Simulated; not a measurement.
## 17O NMR of the central transition in La₂CO₅

Cell: a Materials Project structure (computed, not necessarily an observed phase), atoms as given.

```xyz
16
Lattice="15.9805 0.0000 0.0000 0.0000 3.5367 2.0732 0.0000 -3.5367 2.0732" Properties=species:S:1:pos:R:3 pbc="T T T"
La    6.4765    1.1773    2.0685
La    9.5040   -1.1773    2.0685
La   14.4667   -1.1773    2.0685
La    1.5137    1.1773    2.0685
C     3.9951    0.2388    0.4201
C    11.9853   -0.2388    0.4201
O     5.1421   -0.0616    4.0321
O    10.8383    0.0616    4.0321
O    13.1324    0.0616    4.0321
O     2.8481   -0.0616    4.0321
O    15.0717    1.1837    2.0654
O     0.9088   -1.1837    2.0654
O     7.0815   -1.1837    2.0654
O     8.8990    1.1837    2.0654
O     3.9951    0.8695    1.5441
O    11.9853   -0.8695    1.5441
```

Atoms are numbered from 1 in the order listed; like atoms form one site, named after its first atom.

Method: Kohn–Sham DFT, r2SCAN, plane waves and PAW, scalar-relativistic, 500 eV cutoff, Γ-centred 2×7×7 k-points, Fermi–Dirac smearing 0.02 eV.

17O has I = 5/2 and Q = -25.58 mb (Pyykkö 2018); at 18.8 T its Larmor frequency is ν₀ = 108.6 MHz. Only the quadrupole interaction is simulated: positions count from each site's isotropic chemical shift, and J coupling is left out, as are shift anisotropy and dipolar coupling, which fast spinning averages.

Problem. Give C_Q, η, the quadrupolar product P_Q = |C_Q|(1 + η²/3)^½, the second-order isotropic shift and the breadth of the pattern (fast magic-angle spinning) for each O site.

Solution. 

| site | first shell | C_Q (MHz) | η | P_Q (MHz) | δ_QIS (ppm) | breadth (kHz) |
| --- | --- | --- | --- | --- | --- | --- |
| O7 | 1 C at 1.30 Å; also 3 La at 2.66–2.84 Å | -7.85 | 0.88 | 8.81 | -39.6 | 9.61 |
| O11 | 4 La at 2.42–2.46 Å | 0.714 | 0.20 | 0.718 | -0.263 | 0.0644 |
| O15 | 1 C at 1.29 Å; also 2 La at 2.55 Å | -6.90 | 0.85 | 7.68 | -30.1 | 7.35 |

δ_QIS = −(ν_Q²/30ν₀²)[I(I+1) − 3/4](1 + η²/3) × 10⁶ ppm with ν_Q = 3|C_Q|/[2I(2I−1)]; it falls as 1/B₀² in ppm, and the breadth as 1/B₀ in kHz.

The largest force is 0.7 eV/Å, so the atoms aren't at the calculated equilibrium and relaxing them would move these values. Without spin–orbit coupling (the program notes it for La) the gradients can shift by some per cent, and by up to a factor of two, as the program warns.

The run took 3.5 min of wall time (3.5 min of CPU time) and 1.2 GiB at its peak, on 1 thread of AMD EPYC 7R43 64-Core Processor (Zen 3) (x86_64; 50 cores open to the job, memory cap 2.5 GiB, no GPU), a shared host with a load of 0.5 a core.
